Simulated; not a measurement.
LaTiO3:

```
La Ti O
1.0
     3.92000    0.00000    0.00000
     0.00000    3.92000    0.00000
     0.00000    0.00000    3.92000
La Ti O
1 1 3
Direct
  0.00000 0.00000 0.00000
  0.50000 0.50000 0.50000
  0.50000 0.00000 0.50000
  0.00000 0.50000 0.50000
  0.50000 0.50000 0.00000
```

Measurements of this composition are mostly on another form, of space group No. 62.

- Program: an electronic-structure code
- Task: single point
- Functional: PBEsol
- Potentials or basis: built-in PAW
- Cutoff: 420 eV (not typed: the program's choice for these potentials)
- k mesh: 7 × 7 × 7
- Occupations: fermi-dirac, width 0.05 eV
- Spin: no spin polarisation

On this cell: pressure -2.2 GPa; largest force zero by symmetry; band gap on the k mesh none (metal or under the smearing width).

The same run follows on a disturbed copy (atoms moved at random, drawn with an rms of 0.05 Å):

```
La Ti O
1.0
     3.92000    0.00000    0.00000
     0.00000    3.92000    0.00000
     0.00000    0.00000    3.92000
La Ti O
1 1 3
Direct
  0.00892 0.99903 0.00360
  0.48824 0.48822 0.49154
  0.48744 0.98874 0.49992
  0.99905 0.51054 0.49804
  0.49033 0.50305 0.00682
```

Task: What does the disturbed cell give?

Result: The energy (extrapolated to zero smearing) moves by +16.4 meV/atom; pressure -1.5 GPa; largest force 1.334 eV/Å; band gap on the k mesh none (metal or under the smearing width).

Forces on the atoms (eV/Å):
```
La  -0.085 -0.201 -0.076
Ti   0.714  0.526  0.997
O    0.074  0.478 -0.009
O   -0.731 -0.458  0.019
O    0.027 -0.344 -0.931
```

Stress tensor (GPa, compression positive):
```
-1.36  0.04  0.03
 0.04 -1.93 -0.03
 0.03 -0.03 -1.12
```

Caveats: an odd number of electrons without spin polarisation forces a metal; a magnetic or distorted state may lie lower; semilocal functionals often make such compounds metallic where correlation or magnetic order opens a gap, which also shifts bond lengths; the PAW data sets come from PBE, with cores solved anew for the run's functional, which leaves a small shift of forces and pressure.

Of two timed runs behind this (PBEsol single point; inputs of 5 atoms), the shorter needed 4.5 s of wall time and the longer 30 s, on one thread of Intel Xeon at 2.3 GHz. Launch command: `dft run input.yaml --threads 1 --pin off --max-ram 3584MiB --backend cpu --events-out ev --progress --plain --runs-dir out`. The hosts were shared, so the times are rough. The program was a development build.
